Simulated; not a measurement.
**Time and memory for B₅H₉**

```yaml
crystal:
  lattice:
    - [-3.62296829, 3.62296829, 2.65503644]
    - [3.62296829, -3.62296829, 2.65503644]
    - [3.62296829, 3.62296829, -2.65503644]
  atoms:
    - { symbol: B, position: [0.23037062, 0.23037062, 0.0] }
    - { symbol: B, position: [0.19335087, 0.01893375, 0.17441712] }
    - { symbol: B, position: [0.84451663, 0.01893375, 0.82558288] }
    - { symbol: B, position: [0.01893375, 0.19335087, 0.17441712] }
    - { symbol: B, position: [0.01893375, 0.84451663, 0.82558288] }
    - { symbol: H, position: [0.45311737, 0.45311737, 0.0] }
    - { symbol: H, position: [0.38119236, 0.044666, 0.33652636] }
    - { symbol: H, position: [0.70813964, 0.044666, 0.66347364] }
    - { symbol: H, position: [0.044666, 0.38119236, 0.33652636] }
    - { symbol: H, position: [0.044666, 0.70813964, 0.66347364] }
    - { symbol: H, position: [0.98120447, 0.71835203, 0.0] }
    - { symbol: H, position: [0.71835203, 0.98120447, 0.0] }
    - { symbol: H, position: [0.71835203, 0.71835203, 0.73714756] }
    - { symbol: H, position: [0.98120447, 0.98120447, 0.26285244] }
kpoints:
  mp_grid: { grid: [7, 7, 7] }
scf:
  occupations: { method: fermi_dirac, width: 0.05 }
hamiltonian:
  xc: pbe
  pseudopotentials: { kind: paw }
output:
  forces: true
  stress: true
  populations: true
  efg:
    quadrupole_moments_barn: { B: 0.04059, H: 0.00285783 }
    contact_densities: true
  write_density: true
  write_potential: true
  elf: true
  volumetric_format: npy
```

```sh
dft run input.yaml --threads 1 --pin off --max-ram 2560MiB --backend cpu --events-out ev --progress --plain --runs-dir out
```

It runs on 1 thread of Arm Neoverse V1 (aarch64; 8 cores open to the job, memory cap 2.5 GiB, no GPU), a shared host with a load of 0.5 a core.

Problem. Estimate the wall time and the peak memory.

Solution. About 22 s of wall time (22 s of CPU time) and 0.41 GiB. The run holds 24 valence electrons in 26 bands, about 2713 plane waves a k-point and 40 irreducible k-points, and took 7 SCF iterations. Times on a shared host vary by tens of per cent.
